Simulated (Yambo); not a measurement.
# AlP (F-43m) in Yambo: further runs

One crystal, AlP, is run at these levels: PBEsol; tasks: Hartree-Fock levels, G0W0 quasiparticle levels.

All numbers are computed with Yambo 5.3.0; they aren't measurements. Logs are shortened: lines on timing, memory, paths and dates and some standing lists are left out, and cuts for length are marked.

**The experiment to reproduce.**

A printed reference work, data compilation reports, for a bulk crystal of AlP at 4.2 K: band gap 2.505 eV (indirect).

The runs below are set against these values where they give the same quantity.

## Step 1: The structure

Symmetry: F-43m, No. 216, cubic system. The conventional cell has a = 5.451 Å, b = 5.451 Å, c = 5.451 Å, α = 90.00°, β = 90.00°, γ = 90.00°. P (site symmetry -43m) is surrounded by 4 Al at 2.36 Å. Al (site symmetry -43m) is surrounded by 4 P at 2.36 Å.

## Step 2: Hartree-Fock levels, PBEsol

Input file hf1.in:

```
rim_cut
HF_and_locXC
RandQpts= 1000000
RandGvec= 50 RL
EXXRLvcs= 44 Ry
VXCRLvcs= 44 Ry
% QPkrange
 1 | 1 | 2 | 6 |
 21 | 21 | 2 | 6 |
%
```

Input file scf.in:

```
&CONTROL
  calculation = 'scf'
  prefix = 'pwscf'
  outdir = './tmp'
  pseudo_dir = './pseudo'
/
&SYSTEM
  ibrav = 0
  nat = 2
  ntyp = 2
  ecutwfc = 44
  nbnd = 9
  occupations = 'smearing'
  smearing = 'fd'
  degauss = 0.00367493
  force_symmorphic = .true.
/
&ELECTRONS
  conv_thr = 4d-10
  electron_maxstep = 120
  mixing_beta = 0.5
/
ATOMIC_SPECIES
P     30.9738 P.upf
Al    26.9815 Al.upf
CELL_PARAMETERS angstrom
   0.0000000000    2.7255000000    2.7255000000
   2.7255000000    0.0000000000    2.7255000000
   2.7255000000    2.7255000000    0.0000000000
ATOMIC_POSITIONS angstrom
P      4.0882500000    4.0882500000    4.0882500000
Al     0.0000000000    0.0000000000    0.0000000000
K_POINTS automatic
8 8 8 0 0 0
```

Input file nscf.in:

```
&CONTROL
  calculation = 'nscf'
  prefix = 'pwscf'
  outdir = './tmp'
  pseudo_dir = './pseudo'
/
&SYSTEM
  ibrav = 0
  nat = 2
  ntyp = 2
  ecutwfc = 44
  nbnd = 404
  occupations = 'fixed'
  force_symmorphic = .true.
/
&ELECTRONS
  conv_thr = 1d-08
  diago_full_acc = .true.
  diago_thr_init = 1d-06
/
ATOMIC_SPECIES
P     30.9738 P.upf
Al    26.9815 Al.upf
CELL_PARAMETERS angstrom
   0.0000000000    2.7255000000    2.7255000000
   2.7255000000    0.0000000000    2.7255000000
   2.7255000000    2.7255000000    0.0000000000
ATOMIC_POSITIONS angstrom
P      4.0882500000    4.0882500000    4.0882500000
Al     0.0000000000    0.0000000000    0.0000000000
K_POINTS automatic
8 8 8 0 0 0
```

Potentials or basis: PseudoDojo 0.4.1 SR PBEsol standard.

On the command line:

```bash
> OMP_NUM_THREADS=1 pw.x -in scf.in > scf.out
> OMP_NUM_THREADS=1 pw.x -in nscf.in > nscf.out
> cd tmp/pwscf.save; p2y; mv SAVE ../..; cd ../..
> OMP_NUM_THREADS=1 yambo
> mkdir -p hf1; ln -s $PWD/g0w00/ndb.RIM hf1/
> OMP_NUM_THREADS=1 yambo -F hf1.in -J hf1 -C hf1_out
```

Yambo's report:

```text
[... sections 02.01 to 02.04 as in the set-up run ...]

  [02.05] Energies & Occupations
  ==============================

  [X] === General ===
  [X] Electronic Temperature                        :  0.000000  0.000000 [eV K]
  [X] Bosonic    Temperature                        :  0.000000  0.000000 [eV K]
  [X] Finite Temperature mode                       : no
  [X] El. density                                   :  0.19757E+24 [cm-3]
  [X] Fermi Level                                   :  5.024797 [eV]

  [X] === Gaps and Widths ===
  [X] Conduction Band Min                           :  1.425586 [eV]
  [X] Valence Band Max                              :  0.000000 [eV]
  [X] Filled Bands                                  :   4
  [X] Empty Bands                                   :     5   404
  [X] Direct Gap                                    :  3.214669 [eV]
  [X] Direct Gap localized at k                     :  1
  [X] Indirect Gap                                  :  1.425586 [eV]
  [X] Indirect Gap between kpts                     :   1  21
  [X] Last valence band width                       :  2.882740 [eV]
  [X] 1st conduction band width                     :  2.791292 [eV]

 [03] Transferred momenta grid and indexing
 ==========================================

 IBZ Q-points                                      :  29
 BZ  Q-points                                      :   512

 K/Q-points units:
 rlu = crystal or reduced units; cc = cartesian coordinates; iku = interal k-units

 Q [ 1]         [rlu]:  0.000000  0.000000  0.000000
 Q [ 2]         [rlu]: -0.14818E-17 -0.14818E-17  0.12500
 Q [ 3]         [rlu]: -0.29636E-17 -0.29636E-17  0.25000
 Q [ 4]         [rlu]: -0.96839E-17 -0.96839E-17  0.37500
 Q [ 5]         [rlu]:  0.59272E-17  0.59272E-17 -0.50000
 Q [ 6]         [rlu]: -0.11025E-17  0.12500      0.12500
 Q [ 7]         [rlu]: -0.14818E-17  0.12500      0.25000
 Q [ 8]         [rlu]: -0.29636E-17  0.12500      0.37500
 Q [ 9]         [rlu]: -0.42107E-17  0.12500      0.50000
 Q [10]         [rlu]:  0.59272E-17  0.12500     -0.37500
 Q [11]         [rlu]: -0.30603E-17  0.12500     -0.25000
 Q [12]         [rlu]:  0.29636E-17  0.12500     -0.12500
 Q [13]         [rlu]: -0.22051E-17  0.25000      0.25000
 Q [14]         [rlu]: -0.39837E-17  0.25000      0.37500
 Q [15]         [rlu]:  0.22525E-16  0.25000      0.50000
[... 12 lines left out ...]
 Q [28]         [rlu]:  0.125000 -0.500000 -0.375000
 Q [29]         [rlu]:  0.250000 -0.500000 -0.250000

 [04] Coloumb potential Random Integration (RIM)
 ===============================================

 Summary of Coulomb integrals for non-metallic bands |Q|[au] RIM/Bare

 Q [1] 0.100000E-4 0.995988 * Q [2] 0.132061 1.066424
 Q [6] 0.152491 1.064810 * Q [12] 0.215655 1.027165
 Q [7] 0.252878 1.020494 * Q [3] 0.264123 1.018189
 Q [13] 0.304982 1.014680 * Q [11] 0.332347 1.012010
 Q [22] 0.340981 1.011726 * Q [8] 0.373526 1.009934
 Q [14] 0.396184 1.009099 * Q [4] 0.396184 1.008982
 Q [17] 0.431310 1.007725 * Q [23] 0.451075 1.007300
 Q [18] 0.457474 1.007180 * Q [10] 0.457474 1.007036
 Q [25] 0.482220 1.006592 * Q [9] 0.499976 1.006221
 Q [15] 0.505756 1.006126 * Q [5] 0.528245 1.005679
 Q [19] 0.544503 1.005499 * Q [16] 0.544503 1.005413
 Q [27] 0.549815 1.005345 * Q [24] 0.570570 1.005083
 Q [26] 0.585654 1.004958 * Q [21] 0.609965 1.004787
 Q [28] 0.628737 1.004608 * Q [20] 0.646965 1.004277
 Q [29] 0.681961 1.004157

 [05] Local Exchange-Correlation + Non-Local Fock
 ================================================

 [VXC] Plane waves :  1411
 [EXS] Plane waves :  1411

 QP @ state[ 1 ] K range:  1  1
 QP @ state[ 1 ] b range:   2   6
 QP @ state[ 2 ] K range:  21  21
 QP @ state[ 2 ] b range:   2   6

 [WF-HF/Rho loader] Normalization (few states)  min/max  :  0.87450E-16   1.0000

 [xc] Functional : Perdew, Burke & Ernzerhof SOL(X)+Perdew, Burke & Ernzerhof SOL(C)
 [xc] LIBXC used to calculate xc functional
  PP Number of Atomic Species                      :  2
  NLCC RL compoments                               :  10849
  PP Number of Atomic Species                      :  2
  NLCC RL compoments                               :  10849
 [WR./hf1//ndb.HF_and_locXC]-----------------------------------------------------
  Brillouin Zone Q/K grids (IBZ/BZ)                :    29   512    29   512
  RL vectors                                       :  1837 [WF]
  Fragmentation                                    : no
  Electronic Temperature                           :  0.000000 [K]
  Bosonic    Temperature                           :  0.000000 [K]
  Green`s function   wavefunctions                 : Perdew, Burke & Ernzerhof SOL(X)+Perdew, Burke & Ernzerhof SOL(C)
  Total number of QP states                        :  10
  Exchange RL vectors                              :  1411
  Exchange summation bands                         :   4
  RIM RL components                                :   51
  RIM random points                                :  1000000

 [xc] E_xc :  -2.478873 [Ha]
      E_xc :  -4.957746 [Ry]

  Local XC kind (lXC) : Perdew, Burke & Ernzerhof SOL(X)+Perdew, Burke & Ernzerhof SOL(C)
  Non-Local XC kind (nlXC) : Hartree-Fock

  Corrections @ K [1] :  [eV]
 <2|nlXC|2> = -13.94843 -0.10694E-16 <2|lXC|2> = -11.79014  0.000000
 <3|nlXC|3> = -13.94843  0.49629E-18 <3|lXC|3> = -11.79014 -0.37763E-15
 <4|nlXC|4> = -13.94843 -0.78566E-18 <4|lXC|4> = -11.79014  0.000000
 <5|nlXC|5> = -5.796393  0.58739E-18 <5|lXC|5> = -10.11851  0.000000
 <6|nlXC|6> = -5.062025 -0.33551E-18 <6|lXC|6> = -9.580680  0.000000

  Corrections @ K [21] :  [eV]
 <2|nlXC|2> = -14.74949 -0.11228E-16 <2|lXC|2> = -10.23699 -0.18882E-15
 <3|nlXC|3> = -13.94917  0.15519E-17 <3|lXC|3> = -10.90627 -0.75232E-16
 <4|nlXC|4> = -13.94917  0.60835E-17 <4|lXC|4> = -10.90627 -0.47204E-16
 <5|nlXC|5> = -4.753914  0.12479E-19 <5|lXC|5> = -8.457189  0.23602E-16
 <6|nlXC|6> = -5.154620  0.15499E-17 <6|lXC|6> = -9.091328  0.000000
```

Run time: 8.5 min. Hardware: 1 thread of Intel Xeon at 2.50GHz (Skylake/Cascade Lake), shared host; peak memory 0.25 GiB.

Results:

| Quantity | Value |
| --- | --- |
| Band gap on the k mesh, mean-field level | 1.43 eV, indirect (least direct gap 3.21 eV) |
| Quasiparticle gap | 7.29 eV |
| Least direct quasiparticle gap | 9.70 eV |
| Quasiparticle gap at Γ | 9.70 eV |
| Band gap of the same states before the correction | 1.43 eV |

Quasiparticle terms (eV):
```
                k point  band  Kohn-Sham level     Vxc      Σx  Σc  Z  result
  (0.000, 0.000, 0.000)     2             0.00  -11.79  -13.95   -  -   -2.16
  (0.000, 0.000, 0.000)     3             0.00  -11.79  -13.95   -  -   -2.16
  (0.000, 0.000, 0.000)     4             0.00  -11.79  -13.95   -  -   -2.16
  (0.000, 0.000, 0.000)     5             3.21  -10.12   -5.80   -  -    7.54
  (0.000, 0.000, 0.000)     6             4.51   -9.58   -5.06   -  -    9.02
(0.000, -0.500, -0.500)     2            -5.36  -10.24  -14.75   -  -   -9.87
(0.000, -0.500, -0.500)     3            -2.14  -10.91  -13.95   -  -   -5.18
(0.000, -0.500, -0.500)     4            -2.14  -10.91  -13.95   -  -   -5.18
(0.000, -0.500, -0.500)     5             1.43   -8.46   -4.75   -  -    5.13
(0.000, -0.500, -0.500)     6             2.37   -9.09   -5.15   -  -    6.30
```

[end of part 1 of 2]
